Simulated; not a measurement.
# Cancellation of cutoff errors in KScO$_{2}$

Method: DFT PBEsol, scalar-relativistic, plane waves, PAW.

```xyz
4
Lattice="1.6106 0.9299 6.1078 -1.6106 0.9299 6.1078 0.0000 -1.8598 6.1078" Properties=species:S:1:pos:R:3 pbc="T T T"
K     0.0000    0.0000    0.0000
Sc    0.0000    0.0000    9.1617
O     0.0000    0.0000   14.1792
O     0.0000    0.0000    4.1442
```

```json
{
 "Γ-centred k-mesh": "9×9×9",
 "occupation rule": "Gaussian smearing, 0.02 eV",
 "spin treatment": "unpolarised"
}
```

A second cell has all atoms moved and the lattice slightly strained:

```yaml
crystal:
  lattice:
    - [1.59529, 0.91287, 6.08823]
    - [-1.61675, 0.92655, 6.09181]
    - [0.00111, -1.88325, 6.09669]
  atoms:
    - { symbol: K, position: [0.01253, 0.00254, 0.98077] }
    - { symbol: Sc, position: [0.51656, 0.49425, 0.49456] }
    - { symbol: O, position: [0.77000, 0.77483, 0.77578] }
    - { symbol: O, position: [0.19717, 0.25736, 0.22249] }
```

It ran on a 8×8×8 mesh, another than the first cell's, which shifts the difference by nearly the same amount at every cutoff. Both were run at several values of the cutoff; energies per atom at zero smearing, errors against the largest value (420 eV), which isn't proved converged itself.

```json
{"cutoff": "250 eV", "error, first cell (meV)": "1044.38", "error, second cell (meV)": "1040.13"}
{"cutoff": "300 eV", "error, first cell (meV)": "243.81", "error, second cell (meV)": "242.34"}
{"cutoff": "350 eV", "error, first cell (meV)": "45.58", "error, second cell (meV)": "45.44"}
```

Task: At the largest value the second cell lies 16.74 meV/atom above the first. What is the error of that difference at each value, and where does each quantity come within 1 meV/atom?

Result: The error of the difference is the second cell's error less the first's:
```csv
cutoff,difference (meV),its error (meV)
250 eV,12.49,-4.25
300 eV,15.26,-1.48
350 eV,16.60,-0.14
```

No value below the largest brings the first cell's total energy within 1 meV/atom, while the difference is there from 350 eV on. Most of the error cancels, by a factor of about 246 in the median. A missing short wave mostly misdescribes the region near each nucleus, which both cells share; what doesn't cancel comes largely from the change of volume and bonding.

Run times: 8 timed runs behind this (PBEsol single point; inputs of 4 atoms) took 1.8 to 12 s of wall time each (median 5.2 s), on 2 threads (processor not recorded). The program was a development build.
